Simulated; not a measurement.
EuFe2As2:

```
CELL_PARAMETERS angstrom
0.00000 2.77730 6.02950
2.74915 0.00000 6.02950
2.74915 2.77730 0.00000
ATOMIC_POSITIONS crystal
Eu 0.00000 0.00000 0.00000
As 0.63680 0.63680 0.36320
As 0.36320 0.36320 0.63680
Fe 0.25000 0.25000 0.25000
Fe 0.75000 0.75000 0.75000
```

Base run:

- Program: an electronic-structure code
- Functional: LDA
- Potentials or basis: built-in PAW
- Cutoff: 420 eV
- Density cutoff: 1680 eV
- k mesh: 7 × 7 × 7
- Occupations: fermi-dirac, width 0.05 eV
- Spin: collinear spin, ferromagnetic start
- Starting moments: [7.0, 0.0, 0.0, 3.0, 3.0] μB

Its results: band gap on the k mesh none (metal or under the smearing width); pressure -14.3 GPa; net moment 7.99 μB per cell; site moments Eu +6.75; As -0.04; Fe +0.54 μB; largest force 1.428 eV/Å.

Q: The run is repeated on the same cell with these changes: functional from LDA to BLYP. What comes out?

A: Band gap on the k mesh none (metal or under the smearing width); pressure -0.2 GPa; net moment 8.25 μB per cell; site moments Eu +6.78; As -0.05; Fe +0.68 μB; largest force 0.676 eV/Å.

BLYP binds less tightly than LDA, so the same cell stands under more pressure.

Caveats: spin-orbit coupling is left out, which moves the levels of the heavy elements; without U or exact exchange the f levels are misplaced, which can close gaps and shift moments and volumes; only a ferromagnetic start was run, and an antiferromagnetic order may lie lower in energy; the PAW data sets come from PBE, with cores solved anew for the run's functional, which leaves a small shift of forces and pressure; forces of over 1 eV/Å show positions far from the minimum, so gaps and moduli don't describe the material at rest (some runs); the potentials were made for another functional, which shifts forces and pressure (some runs).

Not every run made on this cell is shown here.

Wall times with 5 atoms in the input: LDA band structure, 26 s on 2 threads of AMD EPYC 9R45 (Zen 5); BLYP band structure, 46 s on 2 threads of Intel Xeon 6975P-C (Granite Rapids). Launch command: `dft run input.yaml --threads 2 --pin off --max-ram 5632MiB --backend cpu --events-out ev --progress --plain --runs-dir out`. The times give a sense of scale, and aren't a controlled comparison. The hosts were shared with other jobs. The program was a development build.
